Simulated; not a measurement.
# Co: notebook

Runs on Co. Level: PBE. Tasks: single point.

All numbers are computed with an electronic-structure code; they aren't measurements. Logs are shortened: lines on timing, memory, paths and dates and some standing lists are left out, and cuts for length are marked.

## (1) The cell of the first run

The cell holds a slab with vacuum, 7 atoms: a = 2.540 Å, b = 2.540 Å, c = 25.774 Å, α = 90.00°, β = 90.00°, γ = 90.00°.

## (2) Single point, PBE (the (1 0 0) slab of Co, cut from the database cell, not relaxed)

The input, input.yaml:

```yaml
crystal:
  lattice:
    - [2.539503294, 0.0, 0.0]
    - [0.0, 2.539503294, 0.0]
    - [0.0, 0.0, 25.7742]
  atoms:
    - { symbol: Co, position: [0.5, 0.5, 0.2909886631] }
    - { symbol: Co, position: [0.0, 0.0, 0.3606591087] }
    - { symbol: Co, position: [0.5, 0.5, 0.4303295544] }
    - { symbol: Co, position: [0.0, 0.0, 0.5] }
    - { symbol: Co, position: [0.5, 0.5, 0.5696704456] }
    - { symbol: Co, position: [0.0, 0.0, 0.6393408913] }
    - { symbol: Co, position: [0.5, 0.5, 0.7090113369] }
hamiltonian:
  xc: pbe
  pseudopotentials: { kind: paw }
kpoints:
  mp_grid: { grid: [10, 10, 1] }
scf:
  occupations: { method: fermi_dirac, width: 0.05 }
output:
  forces: true
  eigenvalues: true
efield:
  axis: 3
  dipole_correction: true
  ramp_width: 0.04
```

Potentials or basis: built-in PAW.

Started as:

```bash
> dft run input.yaml --threads 4 --pin off --max-ram 11264MiB --backend cpu --events-out ev --progress --plain --runs-dir out
```

Log:

```text
Warning: RAYON_NUM_THREADS=4 ignored (pool sized by the plan → 4); use --threads N
Engine: dft, aarch64-unknown-linux-gnu
Pseudopotentials: kind: paw
Pseudopotential: Co, paw, valence charge 17, recommended cutoff 420 eV (normal), Co.paw
Functional definition: PBE
  parameter kappa = 0.804
  parameter beta = 0.06672455060314922
  exchange = pbe_x(kappa = kappa, mu = beta*pi^2/3)
  correlation = pbe_c(beta = beta)
Crystal: 7 atoms, lattice volume = 166.220 Å³
Basis set: ecut = 420 eV, 3235 PW (Γ), exchange–correlation on 36×36×360 points (8 copies of the dense FFT grid, shifted against one another)
Bands: 72, of which v1, the nominal top of the filled ones, is band 60 counted from 1 (59 counted from 0)
Symmetry: 8 space group operations
k-points: 21 of 100
Non-local potential: Co, projectors of the file, l = 0: 3, l = 1: 2, l = 2: 3, l = 3: 1
PAW form: soft (Blöchl's): semilocal exchange-correlation on the pseudo side does not see the compensation charge
PAW one-centre angular grid: Co, 590 points (default); XC on 64 Gauss nodes
Initial density: superposition of atomic densities (neutral atoms: chi_scale 0, normalization atom), corrected by the library's trained network
Initial wavefunctions: pseudopotential atomic-orbital guess
Functional: x = pbe(κ = 0.804, μ = 0.2195149727645171), c = pbe(β = 0.06672455060314922)
SCF iter   1: F=—  HF=-35878.715961 eV  |F-HF|=—  |Δ(HF+E_count)|=         —  Δρ=5.16e-2  dr2=1.81e1  ethr=1.77e-3  p=-0.000 e·Å  D=-4.87e-14 V/Å  ΔV_dip=0.00 eV  dr2_dipole=1.29e-6  V_vac-E_F(+/−)=4.68/4.68 eV  ⟨swp⟩=7.4  Hψ=5825  notcnv=0  defer=9
efield: sawtooth ramp at fractional position 0.9800 (placed from the atoms, in the widest stretch of the axis that holds none; the zero of the levels goes with the place), width 0.0400; the density the first Hamiltonian is built on has a dipole p = -0.000 e·Å; the dipole correction subtracts the counter field D = -4.87e-14 V/Å, which shifts the + side's vacuum level by +0.00 eV against the − side's; the planar-averaged density in the ramp window peaks in size at 8.0e-5 e/Å³
preconditioner: auto → LDOS  [metal: Δε(μ)=0.031 eV  Ē_g=4.067 eV  σ=0.050 eV  W_gap=0.15  n_scr=48 (ndim 8)  ℏωp=22.9 eV  f_vac=0.470  D(μ)=17.35/eV (n_scr^D=234)  β→1.0]
SCF iter   2: F=—  HF=-35878.566687 eV  |F-HF|=—  |Δ(HF+E_count)|=   1.49e-1  Δρ=1.51e-2  dr2=8.37e-1  ethr=1.77e-3  p=0.000 e·Å  D=6.98e-5 V/Å  ΔV_dip=-0.00 eV  dr2_dipole=1.26e-5  V_vac-E_F(+/−)=4.94/4.94 eV  ⟨swp⟩=2.6  Hψ=1859  notcnv=0  defer=25
SCF iter   3: F=—  HF=-35878.630414 eV  |F-HF|=—  |Δ(HF+E_count)|=   6.37e-2  Δρ=4.49e-3  dr2=1.20e-2  ethr=7.03e-4  p=0.000 e·Å  D=1.64e-5 V/Å  ΔV_dip=-0.00 eV  dr2_dipole=1.19e-7  V_vac-E_F(+/−)=4.91/4.91 eV  ⟨swp⟩=2.0  Hψ=1670  notcnv=0  defer=25
SCF iter   4: F=—  HF=-35878.633258 eV  |F-HF|=—  |Δ(HF+E_count)|=   2.84e-3  Δρ=2.62e-3  dr2=3.21e-2  ethr=1.01e-5  p=0.000 e·Å  D=1.40e-5 V/Å  ΔV_dip=-0.00 eV  dr2_dipole=1.59e-8  V_vac-E_F(+/−)=4.93/4.93 eV  ⟨swp⟩=2.1  Hψ=2163  notcnv=0  defer=25
SCF iter   5: F=—  HF=-35878.635792 eV  |F-HF|=—  |Δ(HF+E_count)|=   2.53e-3  Δρ=1.75e-3  dr2=1.39e-2  ethr=1.01e-5  p=0.000 e·Å  D=7.78e-6 V/Å  ΔV_dip=-0.00 eV  dr2_dipole=1.43e-7  V_vac-E_F(+/−)=4.95/4.95 eV  ⟨swp⟩=1.8  Hψ=1537  notcnv=0  defer=25
SCF iter   6: F=—  HF=-35878.635847 eV  |F-HF|=—  |Δ(HF+E_count)|=   5.52e-5  Δρ=7.04e-4  dr2=2.01e-3  ethr=1.01e-5  p=0.000 e·Å  D=4.39e-6 V/Å  ΔV_dip=-0.00 eV  dr2_dipole=5.59e-8  V_vac-E_F(+/−)=4.95/4.95 eV  ⟨swp⟩=1.4  Hψ=1497  notcnv=0  defer=25
SCF iter   7: F=—  HF=-35878.635854 eV  |F-HF|=—  |Δ(HF+E_count)|=   7.17e-6  Δρ=2.10e-4  dr2=5.69e-5  ethr=1.69e-6  p=0.000 e·Å  D=9.86e-7 V/Å  ΔV_dip=-0.00 eV  dr2_dipole=3.43e-8  V_vac-E_F(+/−)=4.95/4.95 eV  ⟨swp⟩=1.4  Hψ=1557  notcnv=0  defer=25
SCF iter   8: F=—  HF=-35878.635843 eV  |F-HF|=—  |Δ(HF+E_count)|=   1.15e-5  Δρ=1.59e-4  dr2=7.56e-5  ethr=4.78e-8  p=0.000 e·Å  D=9.48e-7 V/Å  ΔV_dip=-0.00 eV  dr2_dipole=8.33e-10  V_vac-E_F(+/−)=4.95/4.95 eV  ⟨swp⟩=2.1  Hψ=2275  notcnv=0  defer=25
SCF iter   9: F=—  HF=-35878.635844 eV  |F-HF|=—  |Δ(HF+E_count)|=   1.72e-6  Δρ=8.24e-5  dr2=1.01e-5  ethr=4.78e-8  p=0.000 e·Å  D=4.21e-7 V/Å  ΔV_dip=-0.00 eV  dr2_dipole=9.23e-11  V_vac-E_F(+/−)=4.95/4.95 eV  ⟨swp⟩=1.1  Hψ=1525  notcnv=0  defer=25
SCF iter  10: F=—  HF=-35878.635845 eV  |F-HF|=—  |Δ(HF+E_count)|=   7.15e-7  Δρ=4.77e-5  dr2=7.46e-6  ethr=8.47e-9  p=0.000 e·Å  D=7.77e-8 V/Å  ΔV_dip=-0.00 eV  dr2_dipole=3.81e-13  V_vac-E_F(+/−)=4.95/4.95 eV  ⟨swp⟩=1.2  Hψ=1513  notcnv=0  defer=25
SCF iter  11: F=—  HF=-35878.635846 eV  |F-HF|=—  |Δ(HF+E_count)|=   4.83e-7  Δρ=1.80e-5  dr2=7.80e-7  ethr=6.27e-9  p=0.000 e·Å  D=1.25e-7 V/Å  ΔV_dip=-0.00 eV  dr2_dipole=1.65e-12  V_vac-E_F(+/−)=4.95/4.95 eV  ⟨swp⟩=1.2  Hψ=1508  notcnv=0  defer=25
SCF iter  12: F=—  HF=-35878.635846 eV  |F-HF|=—  |Δ(HF+E_count)|=   1.29e-7  Δρ=7.36e-6  dr2=2.02e-7  ethr=6.56e-10  p=0.000 e·Å  D=4.70e-8 V/Å  ΔV_dip=-0.00 eV  dr2_dipole=5.53e-12  V_vac-E_F(+/−)=4.95/4.95 eV  ⟨swp⟩=2.1  Hψ=2101  notcnv=0  defer=25
SCF iter  13: F=-35878.635846 eV  HF=-35878.635846 eV  |F-HF|=6.98e-9  |Δ(HF+E_count)|=   6.74e-8  Δρ=4.64e-6  dr2=7.94e-8  ethr=8.40e-11  p=0.000 e·Å  D=7.57e-9 V/Å  ΔV_dip=-0.00 eV  dr2_dipole=9.16e-12  V_vac-E_F(+/−)=4.95/4.95 eV  ⟨swp⟩=10.7  Hψ=5467  notcnv=0
SCF 1 converged in 13 iterations: F = -35878.635846 eV  dr2 = 7.94e-8
SCF converged after 13 iterations
Free energy (F): -35878.635846 eV
Harris-Foulkes:  -35878.635846 eV  (|F-HF|=6.98e-9)
Internal energy: -35878.470848 eV  (E = F + TS)
E sigma→0 (E₀):  -35878.553347 eV
Entropy (-TS):   -0.164998 eV (-23.571 meV/atom)
Fermi energy:    5.868160 eV
Dipole field:    D = 0.000004 V/Å  (p = 0.000004 e·Å, saw-weighted, corrected)
Work function:   Φ+ = 4.9520 eV   Φ− = 4.9521 eV
Levels:          The Fermi level and band energies are counted from a zero that moves with the ramp; work functions are not
--- Per-component energies (eV) ---
  E_band       = -3189.235379
  E_kinetic    = 3160.155414
  E_local      = -247618.874071  (includes V_loc(G=0)·N_el)
  E_nonlocal   = 3182.005124
  E_hartree    = 121465.462407
  E_xc         = -1103.915760
  E_vxc        = -1423.830020  (∫ρ·V_xc dr)
  E_paw        = -10604.589861  (= ΣΔE_a)
  E_vpaw       = -3419.705313  (= ΣTr[D̂ρ^β])
  E_aug_tail   = 0.000547  (compensation charges beyond the density's cutoff)
  E_efield     = 0.000000  (sawtooth field / dipole correction)
  E_vefield    = 0.000000  (∫n·V_field dr)
  E_ewald      = 95641.285353
  E_smearing   = -0.164998  (= −TS)
  E_closure    = 0.000000  (closes the sum)
  Σ components = -35878.635846   (vs F -35878.635846, Δ=0.00e0)
--- Forces (eV/Å), atoms counted from 1 ---
  atom   1  Co    -0.00000000     0.00000000     1.33410719
  atom   2  Co     0.00000000     0.00000000    -0.45999203
  atom   3  Co     0.00000000     0.00000000    -0.01084267
  atom   4  Co    -0.00000000     0.00000000     0.00000028
  atom   5  Co    -0.00000000     0.00000000     0.01084245
  atom   6  Co    -0.00000000     0.00000000     0.45999106
  atom   7  Co     0.00000000     0.00000000    -1.33410785
  max |Σ_I F_I| component: 1.57e-6 eV/Å
--- Band table (eV; the first three rows and the last of 21) ---
  k-point 0: bands = ["-89.0596", "-89.0487", "-89.0309", "-89.0196", "-89.0107", "-88.6337", "-88.6337", "-52.4141", "-52.3755", "-52.3095", "-52.2754", "-52.2754", "-52.2543", "-52.2543", "-52.2523", "-52.2281", "-52.2281", "-52.2046", "-52.2046", "-52.1983", "-52.1901", "-52.1901", "-51.9015", "-51.9015", "-51.9015", "-51.9015", "-51.8158", "-51.8158", "-2.3813", "-1.7075", "-0.6972", "0.4799", "1.4523", "1.8266", "1.8632", "2.3955", "2.6368", "2.9807", "3.3727", "3.7475", "4.0358", "4.1826", "4.3051", "4.3051", "4.5407", "4.5407", "4.7400", "4.9052", "4.9052", "4.9225", "4.9532", "5.1853", "5.3323", "5.3410", "5.3410", "5.4123", "5.5268", "5.6863", "5.7854", "5.7854", "5.8530", "5.8647", "6.0255", "6.1314", "6.1314", "6.1636", "6.1793", "6.3059", "6.3059", "7.0511", "7.9785", "10.5663"]
  k-point 1: bands = ["-89.0571", "-89.0467", "-89.0296", "-89.0189", "-89.0106", "-88.6324", "-88.6324", "-52.4087", "-52.3758", "-52.3195", "-52.2851", "-52.2723", "-52.2696", "-52.2573", "-52.2520", "-52.2269", "-52.2261", "-52.2254", "-52.2046", "-52.2028", "-52.1932", "-52.1911", "-51.9144", "-51.9144", "-51.9006", "-51.9006", "-51.8146", "-51.8146", "-2.1317", "-1.4671", "-0.4726", "0.6829", "1.6295", "1.9773", "2.0261", "2.4802", "2.7123", "3.0422", "3.4150", "3.7672", "4.0340", "4.2442", "4.2895", "4.3487", "4.4780", "4.5024", "4.5449", "4.5765", "4.8473", "5.0449", "5.0491", "5.1969", "5.2082", "5.2543", "5.3446", "5.3732", "5.4810", "5.5552", "5.6016", "5.7167", "5.7603", "5.8177", "5.8736", "5.9753", "6.0963", "6.1047", "6.2246", "6.3038", "6.6607", "7.7560", "8.7366", "10.8049"]
  k-point 2: bands = ["-89.0501", "-89.0413", "-89.0260", "-89.0172", "-89.0104", "-88.6289", "-88.6289", "-52.3952", "-52.3819", "-52.3471", "-52.3163", "-52.2949", "-52.2774", "-52.2634", "-52.2486", "-52.2467", "-52.2456", "-52.2238", "-52.2169", "-52.2048", "-52.1985", "-52.1940", "-51.9477", "-51.9477", "-51.8982", "-51.8982", "-51.8117", "-51.8117", "-1.4093", "-0.7814", "0.1451", "1.1963", "2.0363", "2.3622", "2.4166", "2.7068", "2.9330", "3.2591", "3.5779", "3.8194", "3.9272", "4.2265", "4.2880", "4.3452", "4.3509", "4.4349", "4.4560", "4.5189", "4.5276", "4.7017", "4.9144", "4.9364", "4.9830", "5.2042", "5.2667", "5.3424", "5.3690", "5.4439", "5.5074", "5.5464", "5.6383", "5.7829", "5.8647", "6.0182", "6.1675", "6.2306", "6.2534", "6.4035", "7.5775", "8.8939", "10.0917", "11.5125"]
  k-point 20: bands = ["-89.0105", "-89.0105", "-89.0049", "-89.0016", "-89.0016", "-88.6059", "-88.6059", "-52.4231", "-52.4231", "-52.3929", "-52.3929", "-52.3542", "-52.3542", "-52.3176", "-52.3176", "-52.2924", "-52.2924", "-52.2855", "-52.2845", "-52.2802", "-52.2802", "-52.2684", "-52.0238", "-52.0238", "-52.0238", "-52.0238", "-51.7974", "-51.7974", "1.8413", "1.8603", "2.1615", "2.2423", "2.4106", "2.4106", "2.4934", "2.6972", "2.6972", "2.8657", "2.9508", "3.1627", "3.1627", "3.7825", "3.7825", "4.5388", "4.5388", "5.3668", "5.3668", "5.4094", "5.4834", "5.7095", "5.8255", "5.9894", "6.0614", "6.0825", "6.0825", "6.1150", "6.3366", "6.3387", "6.3393", "6.3571", "6.3571", "6.6379", "6.6379", "8.9721", "8.9721", "10.2177", "10.2177", "11.7567", "11.7567", "13.4716", "13.4716", "15.3041"]
```

Run time: 7.1 s. Hardware: 4 threads of Arm Neoverse V2, shared host; peak memory 0.6 GiB.

What came out:

| Property | Result |
| --- | --- |
| Free energy | -35878.6358 eV |
| Largest force | 1.334 eV/Å |
| Band gap on the k mesh | none (metal or under the smearing width) |
| Work function of the upper face | 4.95 eV |
| Work function of the lower face | 4.95 eV |
| Dipole across the slab | 0.000 e·Å |

Forces in eV/Å, atoms in the order of the input:
```
Co   0.000  0.000  1.334
Co   0.000  0.000 -0.460
Co   0.000  0.000 -0.011
Co   0.000  0.000  0.000
Co   0.000  0.000  0.011
Co   0.000  0.000  0.460
Co   0.000  0.000 -1.334
```

Levels at points of the mesh, in eV from the Fermi level:
```csv
k point,band 55,band 56,band 57,band 58,band 59,band 60,band 61,band 62,band 63,band 64
"(0.00, 0.00, 0.00)",-0.53,-0.46,-0.34,-0.18,-0.08,-0.08,-0.02,0.00,0.16,0.26
"(0.00, -0.50, 0.00)",-0.36,-0.36,-0.22,-0.04,0.07,0.20,0.21,0.24,0.29,0.33
"(-0.50, -0.50, 0.00)",0.21,0.25,0.47,0.47,0.47,0.49,0.49,0.77,0.77,3.10
```

Caveat: the cell was measured hot, at 1300 K; the run has no spin polarisation. Spin polarisation is off, so any magnetic state and its effect on volume and gap are missing.

## (3) Single point, PBE, collinear spin, ferromagnetic start (the (1 0 0) slab of Co, cut from the database cell, not relaxed)

The input, input.yaml:

```yaml
crystal:
  lattice:
    - [2.539503294, 0.0, 0.0]
    - [0.0, 2.539503294, 0.0]
    - [0.0, 0.0, 25.7742]
  atoms:
    - { symbol: Co, position: [0.5, 0.5, 0.2909886631], spin: 2.0 }
    - { symbol: Co, position: [0.0, 0.0, 0.3606591087], spin: 2.0 }
    - { symbol: Co, position: [0.5, 0.5, 0.4303295544], spin: 2.0 }
    - { symbol: Co, position: [0.0, 0.0, 0.5], spin: 2.0 }
    - { symbol: Co, position: [0.5, 0.5, 0.5696704456], spin: 2.0 }
    - { symbol: Co, position: [0.0, 0.0, 0.6393408913], spin: 2.0 }
    - { symbol: Co, position: [0.5, 0.5, 0.7090113369], spin: 2.0 }
hamiltonian:
  xc: pbe
  pseudopotentials: { kind: paw }
magnetization:
  spin_polarized: true
kpoints:
  mp_grid: { grid: [10, 10, 1] }
scf:
  occupations: { method: fermi_dirac, width: 0.05 }
output:
  forces: true
  eigenvalues: true
efield:
  axis: 3
  dipole_correction: true
  ramp_width: 0.04
```

Potentials or basis: built-in PAW.

Started as:

```bash
> dft run input.yaml --threads 4 --pin off --max-ram 11264MiB --backend cpu --events-out ev --progress --plain --runs-dir out
```

Wall time 25 s (4 threads of Arm Neoverse V2, shared host); peak memory 0.78 GiB.

The run converged. Its results:

```yaml
Free_energy: -35880.7772 eV
Largest_force: 0.741 eV/Å
Band_gap_on_the_k_mesh: none (metal or under the smearing width)
Net_moment: 12.39 μB per cell
Absolute_moment: 13.48 μB per cell
Site_moments: Co +1.95, +1.79, +1.78 μB
Work_function_of_the_upper_face: 4.59 eV
Work_function_of_the_lower_face: 4.59 eV
Dipole_across_the_slab: 0.000 e·Å
```

Forces on the atoms (eV/Å):
```
Co   0.000  0.000  0.741
Co   0.000  0.000 -0.326
Co   0.000  0.000  0.040
Co   0.000  0.000  0.000
Co   0.000  0.000 -0.040
Co   0.000  0.000  0.326
Co   0.000  0.000 -0.741
```

Levels at points of the mesh, in eV from the Fermi level:
Spin up:
```
             k point  band 63  band 64  band 65  band 66  band 67  band 68  band 69  band 70
  (0.00, 0.00, 0.00)    -1.21    -1.10    -1.01    -1.01    -0.77    -0.77    -0.68     0.66
 (0.00, -0.50, 0.00)    -0.99    -0.10     0.06     0.43     0.49     0.68     0.70     0.75
(-0.50, -0.50, 0.00)    -0.53     2.71     2.71     3.84     3.84     5.35     5.35     7.05
```
Spin down:
```
             k point  band 50  band 51  band 52  band 53  band 54  band 55  band 56  band 57  band 58  band 59
  (0.00, 0.00, 0.00)    -0.44    -0.24    -0.06    -0.01    -0.01     0.14     0.26     0.36     0.44     0.44
 (0.00, -0.50, 0.00)    -0.75    -0.71    -0.44    -0.27    -0.26    -0.02     0.01     0.22     0.50     0.53
(-0.50, -0.50, 0.00)     0.56     0.79     0.81     0.81     0.88     1.06     1.07     1.20     1.20     1.21
```

Caveat: the cell was measured hot, at 1300 K.
